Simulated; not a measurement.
**YbS: the effect of Hubbard term**

The system is YbS.

```
CELL_PARAMETERS angstrom
0.00000 2.83850 2.83850
2.83850 0.00000 2.83850
2.83850 2.83850 0.00000
ATOMIC_POSITIONS crystal
Yb 0.50000 0.50000 0.50000
S 0.00000 0.00000 0.00000
```

Alike in all runs:

```yaml
Program: an electronic-structure code
Task: projected density of states
Functional: PBEsol
Potentials_or_basis: built-in PAW
Cutoff: "420 eV (not typed: the program's choice for these potentials)"
k_mesh: 8 × 8 × 8
Occupations: fermi-dirac, width 0.05 eV
Spin: collinear spin, ferromagnetic start
Starting_moments: "[1.0, 0.0] μB"
Hubbard_projectors: ortho-atomic (the default)
Double_counting: fll (the default)
```

```csv
Hubbard term,gap on the mesh (eV),pressure (GPa)
none,none,-6.3
Yb f U = 1 eV,none,-5.5
Yb f U = 2 eV,none,-4.7
Yb f U = 3 eV,none,-3.9
Yb f U = 4 eV,0.30,-3.3
Yb f U = 5 eV,0.58,-2.8
Yb f U = 6 eV,?,?
Yb f U = 8 eV,1.26,-1.8
```

Question: What does the run with Hubbard term Yb f U = 6 eV give?

Answer: gap on the mesh 0.84 eV; pressure -2.4 GPa.

Worked out: A parabola through the other rows of the pressure, of slope 0.383 GPa per eV there, gives -2.4 GPa, against the run's -2.4.

Caveats: spin-orbit coupling is left out, which moves the levels of the heavy elements; the PAW data sets come from PBE, with cores solved anew for the run's functional, which leaves a small shift of forces and pressure; the magnetic or orbital state may not be the lowest (some runs); the starting moments weren't kept (some runs); without U or exact exchange the f levels are misplaced, which can shift volumes (some runs).

A k mesh can miss the band edges.

A gap of «none» marks a metal or a gap under the smearing width.

Time and hardware: 8 timed runs behind this (inputs of 2 atoms) needed 5.6 to 36 s of wall time each (median 26 s), on 2 threads of Arm Neoverse V2. Launch command: `dft run input.yaml --threads 2 --pin off --max-ram 5632MiB --backend cpu --events-out ev --progress --plain --runs-dir out`. The hosts were shared, so the times are rough. The program was a development build.
